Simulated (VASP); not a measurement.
# MgTe (Fm-3m) in VASP: notebook

Aim: see how the results for MgTe move with the level of theory and the settings. Levels: PBE, PBEsol. Tasks: single point.

Program: VASP 6.6.1. These are calculated values, not measurements. Logs are shortened: lines on timing, memory, paths and dates and some standing lists are left out, and cuts for length are marked.

## (1) The undisturbed crystal

It takes space group Fm-3m (No. 225, cubic). Conventional cell: a = 5.945 Å, b = 5.945 Å, c = 5.945 Å, α = 90.00°, β = 90.00°, γ = 90.00°. Mg (site symmetry m-3m) has 6 Te at 2.97 Å as nearest neighbours. Te (site symmetry m-3m) is surrounded by 6 Mg at 2.97 Å.

The cell comes from a database or a generator and needn't be the stable form of this composition.

## (2) Single point, PBE (functional PBE, strained and moved within the space group)

INCAR reads:

```
  PREC = Accurate
  ENCUT = 520
  EDIFF = 1E-6
  ISMEAR = 0
  SIGMA = 0.05
  LREAL = F
  LASPH = T
  NELM = 100
  ALGO = Normal
  ISIF = 2
  LWAVE = F
  LCHARG = F
  GGA = PE
  NBANDS = 11
```

KPOINTS reads:

```
Automatic mesh
0
Gamma
  10 10 10
```

POSCAR reads:

```
MgTe
1.0
    0.0000000000      3.1121572432      3.1121572432
    3.1121572432      0.0000000000      3.1121572432
    3.1121572432      3.1121572432      0.0000000000
Mg Te
1 1
Direct
    0.0000000000      0.0000000000      0.0000000000
    0.5000000000      0.5000000000      0.5000000000
```

Potentials or basis: VASP PAW PBE potentials, release 64 (Mg, Te).

Run with:

```sh
$ cat potpaw_PBE.64/Mg/POTCAR potpaw_PBE.64/Te/POTCAR > POTCAR
$ mpirun -np 1 vasp_std > vasp.out
```

OUTCAR:

```text
PREC = Accurate
   ENCUT = 520
   EDIFF = 1E-6
   ISMEAR = 0
   LREAL = F
   LASPH = T
   NELM = 100
   ISIF = 2
   GGA = PE

 ion  position               nearest neighbor table
   1  0.000  0.000  0.000-   2 3.11   2 3.11   2 3.11   2 3.11   2 3.11   2 3.11
   2  0.500  0.500  0.500-   1 3.11   1 3.11   1 3.11   1 3.11   1 3.11   1 3.11

  LATTYP: Found a face centered cubic cell.
 ALAT       =     6.2243144864

  Lattice vectors:

 A1 = (   0.0000000000,   3.1121572432,   3.1121572432)
 A2 = (   3.1121572432,   0.0000000000,   3.1121572432)
 A3 = (   3.1121572432,   3.1121572432,   0.0000000000)

Analysis of symmetry for initial positions (statically):
=====================================================================
 Subroutine PRICEL returns:
 Original cell was already a primitive cell.

 Routine SETGRP: Setting up the symmetry group for a
 face centered cubic supercell.

 Subroutine GETGRP returns: Found 48 space group operations
 (whereof 48 operations were pure point group operations)
 out of a pool of 48 trial point group operations.

The static configuration has the point symmetry O_h .

Analysis of symmetry for dynamics (positions and initial velocities):
=====================================================================
 Subroutine PRICEL returns:
 Original cell was already a primitive cell.

 Routine SETGRP: Setting up the symmetry group for a
 face centered cubic supercell.

 Subroutine GETGRP returns: Found 48 space group operations
 (whereof 48 operations were pure point group operations)
 out of a pool of 48 trial point group operations.

The dynamic configuration has the point symmetry O_h .

 Subroutine INISYM returns: Found 48 space group operations
 (whereof 48 operations are pure point group operations),
 and found     1 'primitive' translations

----------------------------------------------------------------------------------------

                                     Primitive cell

  volume of cell :      60.2857

  direct lattice vectors                    reciprocal lattice vectors
     0.000000000  3.112157243  3.112157243    -0.160660263  0.160660263  0.160660263
     3.112157243  0.000000000  3.112157243     0.160660263 -0.160660263  0.160660263
     3.112157243  3.112157243  0.000000000     0.160660263  0.160660263 -0.160660263

  length of vectors
     4.401254982  4.401254982  4.401254982     0.278271738  0.278271738  0.278271738

  position of ions in fractional coordinates (direct lattice)
[... 88 lines left out ...]
   TEBEG  =    0.0;   TEEND  =   0.0 temperature during run
   PSTRESS=    0.0 pullay stress
   NELECT =       8.0000    total number of electrons
   NUPDOWN=      -1.0000    fix difference up-down
   EMIN   =  10.00;   EMAX   =-10.00  energy-range for DOS
   EFERMI =   0.00;   METHOD = LEGACY
   ISMEAR =     0;   SIGMA  =   0.05  broadening in eV -4-tet -1-fermi 0-gaus
   EFERMI_NEDOS =   21; number of points for ismear=-14 and -15
   IALGO  =     38    algorithm
   IMIX   =      4    mixing-type and parameters
     AMIX     =   0.40;   BMIX     =  1.00
     AMIX_MAG =   1.60;   BMIX_MAG =  1.00
  volume/ion in A,a.u.               =      30.14       203.41
  Fermi-wavevector in a.u.,A,eV,Ry     =   0.835026  1.577970  9.486911  0.697268
  Thomas-Fermi vector in A             =   1.948516
   LORBIT       =      0    0 simple, 1 ext, 2 COOP (PROOUT), +10 PAW based schemes
   GGA     = PE    functional components
   LHFCALC =     F    Hartree Fock is set to
   AEXX    =    0.0000 exact exchange contribution
   IVDW    =     0    specifies the selected vdW correction
   LEPSILON=     F    determine dielectric tensor
   LRPA    =     F    only Hartree local field effects (RPA)
 non-spin polarized calculation
 Gauss-broadening in eV      SIGMA  =   0.05
  energy-cutoff  :      520.00
  volume of cell :       60.29
 maximum number of plane-waves:      1639
 NGX is ok and might be reduce to    36
   NGX = 17   NGY = 17   NGZ = 17

 number of electron       8.0000000 magnetization

 Free energy of the ion-electron system (eV)
  ---------------------------------------------------
  ext. energy  EPLUGINS =         0.00000000
  ---------------------------------------------------
  free energy    TOTEN  =        -6.16735265 eV

  energy without entropy =       -6.16735264  energy(sigma->0) =       -6.16735264

 E-fermi :   3.4879     XC(G=0):  -8.5567

 val. band max:        3.3124002857   @ k =  -0.1000   0.1000   0.0000
 cond. band min:       3.6530491104   @ k =   0.5000   0.5000   0.0000
 fundamental gap:      0.3406488247
 Fermi energy:         3.4879019931

 k-point     1 :       0.0000    0.0000    0.0000
  band No.  band energies     occupation
      1      -7.4240      2.00000
      2       3.3043      2.00000
      3       3.3043      2.00000
      4       3.3043      2.00000
      5       4.7004      0.00000
      6       9.3931      0.00000
      7       9.3931      0.00000
      8       9.3931      0.00000
      9      11.1068      0.00000
     10      11.1068      0.00000
     11      11.1068      0.00000
[... 309 lines left out ...]
 k-point    24 :       0.4000    0.3000    0.0000
  band No.  band energies     occupation
      1      -6.5904      2.00000
      2       0.2432      2.00000
      3       1.8677      2.00000
      4       2.1067      2.00000
      5       4.7339      0.00000
      6       7.3893      0.00000
      7      10.3536      0.00000
      8      10.8084      0.00000
      9      11.8361      0.00000
     10      13.5695      0.00000
     11      14.6742      0.00000

 [... further k-points ...]

------------------------ aborting loop because EDIFF is reached ----------------------------------------

  FORCE on cell =-STRESS in cart. coord.  units (eV):
  Direction    XX          YY          ZZ          XY          YZ          ZX
  --------------------------------------------------------------------------------------
  -------------------------------------------------------------------------------------
  Total       -1.6598591     -1.6598591     -1.6598591      0.0000000      0.0000000      0.0000000
  in kB      -44.1130631    -44.1130631    -44.1130631      0.0000000      0.0000000      0.0000000
  external PRESSURE =     -44.1130631 kB  Pullay stress =       0.0000000 kB

 VOLUME and BASIS-vectors are now :
 -----------------------------------------------------------------------------
  energy-cutoff  :      520.00
  volume of cell :       60.29
      direct lattice vectors                 reciprocal lattice vectors
     0.000000000  3.112157243  3.112157243    -0.160660263  0.160660263  0.160660263
     3.112157243  0.000000000  3.112157243     0.160660263 -0.160660263  0.160660263
     3.112157243  3.112157243  0.000000000     0.160660263  0.160660263 -0.160660263

 POSITION                                       TOTAL-FORCE (eV/Angst)
 -----------------------------------------------------------------------------------
      0.00000      0.00000      0.00000        -0.000000     -0.000000     -0.000000
      3.11216      3.11216      3.11216         0.000000      0.000000      0.000000
 -----------------------------------------------------------------------------------
    total drift:                                0.000000      0.000000      0.000000

  FREE ENERGIE OF THE ION-ELECTRON SYSTEM (eV)
  ---------------------------------------------------
  free  energy   TOTEN  =        -6.1673526465 eV

  energy  without entropy=       -6.1673526434  energy(sigma->0) =       -6.16735264
```

stdout:

```text
POSCAR found type information on POSCAR MgTe
 POSCAR found :  2 types and       2 ions
 scaLAPACK will be used
 LDA part: xc-table for (Slater+PW92), standard interpolation
 POSCAR, INCAR and KPOINTS ok, starting setup
 FFT: planning ... GRIDC
 FFT: planning ... GRID_SOFT
 FFT: planning ... GRID
 WAVECAR not read
 entering main loop
```

Run time: 19 s. Hardware: 1 thread of Intel Xeon Platinum 8488C (Sapphire Rapids), shared host; peak memory 0.22 GiB.

Results:

| Quantity | Value |
| --- | --- |
| Free energy | -6.1674 eV |
| Pressure | -4.4 GPa |
| Band gap on the k mesh | 0.34 eV, indirect (least direct gap 1.40 eV) |

Levels at points of the mesh, in eV from the valence-band top:
```tsv
k point	band 1	band 2	band 3	band 4	band 5	band 6	band 7	band 8
(0.00, 0.00, 0.00)	-10.74	-0.01	-0.01	-0.01	1.39	6.08	6.08	6.08
(0.50, 0.00, 0.00)	-9.90	-4.16	-0.39	-0.39	3.06	4.38	4.38	5.43
(0.50, 0.50, 0.00)	-9.66	-3.40	-1.49	-1.49	0.34	3.48	9.07	9.07
```

Caveat: spin-orbit coupling is left out, which moves the levels of the heavy elements. A k mesh can miss the band edges.

## (3) Single point, PBEsol (strained and moved within the space group)

INCAR reads:

```
SYSTEM = MgTe
ALGO = Fast
EDIFF = 1E-6
ENCUT = 520
GGA = PS
ISIF = 2
ISMEAR = 0
LASPH = .True.
LCHARG = .True.
LELF = .True.
LREAL = .False.
LVHAR = .True.
LWAVE = .False.
NBANDS = 11
NELM = 100
PREC = Accurate
SIGMA = 0.05
```

KPOINTS reads:

```
k-points
0
Gamma
  10 10 10
  0 0 0
```

POSCAR reads:

```
MgTe
1.0
    0.0000000000      2.9700173038      2.9700173038
    2.9700173038      0.0000000000      2.9700173038
    2.9700173038      2.9700173038      0.0000000000
Mg Te
1 1
Direct
    0.0000000000      0.0000000000      0.0000000000
    0.5000000000      0.5000000000      0.5000000000
```

Potentials or basis: VASP PAW PBE potentials, release 64 (Mg, Te).

Run with:

```sh
$ cat potpaw_PBE.64/Mg/POTCAR potpaw_PBE.64/Te/POTCAR > POTCAR
$ mpirun -np 1 vasp_std > vasp.out
```

Run time: 15 s. Hardware: 1 thread of Intel Xeon Platinum 8488C (Sapphire Rapids), shared host; peak memory 0.19 GiB.

Results (log left out):

```
Free energy            : -6.8996 eV
Pressure               : -0.8 GPa
Band gap on the k mesh : 0.43 eV, indirect (least direct gap 2.14 eV)
```

Levels at points of the mesh, in eV from the valence-band top:
```
           k point  band 2  band 3  band 4  band 5  band 6  band 7
(0.00, 0.00, 0.00)    0.00    0.00    0.00    2.14    5.95    5.95
(0.50, 0.00, 0.00)   -4.89   -0.52   -0.52    3.09    4.41    4.41
(0.50, 0.50, 0.00)   -4.14   -1.84   -1.84    0.43    3.00   10.03
```

Caveat: the PAW data sets were made with another functional, which shifts forces and pressure a little; spin-orbit coupling is left out, which moves the levels of the heavy elements.

## (4) Single point, PBEsol (strained and moved within a subgroup)

INCAR reads:

```
  PREC = Accurate
  ENCUT = 520
  EDIFF = 1E-7
  ISMEAR = 0
  SIGMA = 0.05
  LREAL = False
  LASPH = True
  NELM = 100
  ALGO = Fast
  ISIF = 2
  LWAVE = False
  LCHARG = True
  GGA = PS
  LELF = True
  LVHAR = True
  NBANDS = 11
```

KPOINTS reads:

```
regular mesh
0
Gamma
  10 10 10
```

POSCAR reads:

```
MgTe
1.0
    0.0594479044      2.8867307898      2.8867307898
    2.9461786942      0.0000000000      2.9461786942
    2.9461786942      2.9461786942      0.0000000000
Mg Te
1 1
Direct
    0.0000000000      0.0000000000      0.0000000000
    0.5000000000      0.5000000000      0.5000000000
```

Run with:

```sh
$ cat potpaw_PBE.64/Mg/POTCAR potpaw_PBE.64/Te/POTCAR > POTCAR
$ mpirun -np 1 vasp_std > vasp.out
```

Run time: 37 s. Hardware: 1 thread of Intel Xeon Platinum 8488C (Sapphire Rapids), shared host; peak memory 0.22 GiB.

The run converged. Its results:

```yaml
Free_energy: -6.8840 eV
Pressure: 2.1 GPa
Band_gap_on_the_k_mesh: 0.24 eV, indirect (least direct gap 2.27 eV)
```

Stress tensor (GPa, compression positive):
```
 2.05 -0.63 -0.63
-0.63  2.05  0.63
-0.63  0.63  2.05
```

Levels at points of the mesh, in eV from the valence-band top:
```tsv
k point	band 1	band 2	band 3	band 4	band 5	band 6	band 7	band 8
(0.00, 0.00, 0.00)	-12.00	-0.31	-0.31	0.00	2.27	5.54	5.54	6.02
(0.50, 0.00, 0.00)	-10.64	-5.33	-0.94	-0.94	2.72	4.02	4.02	5.86
(0.00, 0.50, 0.00)	-10.75	-5.44	-0.81	-0.66	2.98	4.18	4.42	6.13
(0.50, 0.50, 0.00)	-10.33	-4.66	-2.33	-2.06	0.24	2.62	10.13	10.21
```

Caveat: the PAW data sets were made with another functional, which shifts forces and pressure a little; spin-orbit coupling is left out, which moves the levels of the heavy elements. A k mesh can miss the band edges.

## (5) Overview

| level | cell | gap on the mesh (eV) | pressure (GPa) |
| --- | --- | --- | --- |
| PBE | functional PBE, strained and moved within the space group | 0.34 | -4.4 |
| PBEsol | strained and moved within the space group | 0.43 | -0.8 |
| PBEsol | strained and moved within a subgroup | 0.24 | 2.1 |

Alike in all rows: task single point; potentials or basis VASP PAW PBE potentials, release 64 (Mg, Te); no spin polarisation; k mesh 10 × 10 × 10; cutoff (eV) 520; smearing gaussian 0.05 eV.

Caveats: spin-orbit coupling is left out, which moves the levels of the heavy elements; the PAW data sets were made with another functional, which shifts forces and pressure a little (some runs).

Absolute energies hang on the potentials; compare differences alone.
